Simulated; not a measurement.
**Bands of Th2N3**

```xyz
5
Lattice="3.8855 0.0000 0.0000 -1.9427 3.3649 0.0000 0.0000 0.0000 6.1846" Properties=species:S:1:pos:R:3 pbc="T T T"
Th    0.0000    2.2433    1.4947
Th    1.9427    1.1216    4.6899
N     0.0000    0.0000    0.0000
N     0.0000    2.2433    4.0183
N     1.9427    1.1216    2.1663
```

Atom numbers follow the list: Th1, Th2, N3, N4, N5.

The cell is a measured one (Crystallography Open Database entry 4328598); the temperature and pressure of the measurement aren't taken into account, and nothing was relaxed.

No spin–orbit coupling, which matters for the heavy atoms here.

These are results of DFT, PBE, all-electron LAPW, scalar-relativistic, not measurements.

Numerical set-up: a Γ-centred 6×6×4 k mesh, Fermi–Dirac smearing of 0.02 eV, basis error target 0.5 meV/atom, no spin polarisation; the mesh is coarse along some axis.

Points in fractions of the reciprocal vectors of this cell: Γ (0, 0, 0), M (0.5, 0, 0), K (0.333, 0.333, 0), A (0, 0, 0.5), L (0.5, 0, 0.5), H (0.333, 0.333, 0.5). The path joins them by straight lines in the order Γ–M–K–Γ–A–L–H–A–L; legs that retrace an earlier one aren't tabulated. Energies are in eV from the Fermi level.

Question: Is there a gap?

Answer: none: with an odd electron count and no spin polarisation the bands can't all be full, a metal in this set-up (spin order or a larger cell could open a gap).

Question: List the levels between -8 and 5 eV at the symmetry points.

Answer: 
Γ: -2.93 (×2), -2.47 (×2), -2.40, -2.31, -0.52 (×2), -0.01, 2.95, 3.16 (×2), 4.43, 4.73 (×2), 4.87
M: -2.83, -2.46, -2.40, -1.58, -0.80, -0.46, -0.42, -0.31, -0.14, 2.46, 3.48, 4.25, 4.44, 4.56, 4.63, 4.81, 4.95
K: -2.12 (×2), -1.67, -1.48 (×2), -1.01, -0.94 (×2), 0.47, 2.78, 3.53 (×2), 3.88, 4.62, 4.75 (×2)
A: -3.24 (×2), -3.13, -2.19 (×2), -1.26, -0.93, -0.39 (×2), 3.36 (×2), 3.50, 3.82, 4.80 (×2), 4.92
L: -4.05, -2.67, -1.58, -1.47, -0.88 (×2), -0.73, -0.09, 0.26, 3.13, 3.56, 3.97, 4.36, 4.68, 4.68, 4.81, 4.89
H: -2.99 (×2), -1.95, -1.50 (×2), -0.60, -0.19 (×2), 0.20, 3.25, 3.72, 3.91 (×2), 4.50, 4.82 (×2), 4.93 (×2)

Cost: a run of the calculation behind this (5 atoms in its input) took 96 s on 2 threads (processor not recorded). The program was a development build.
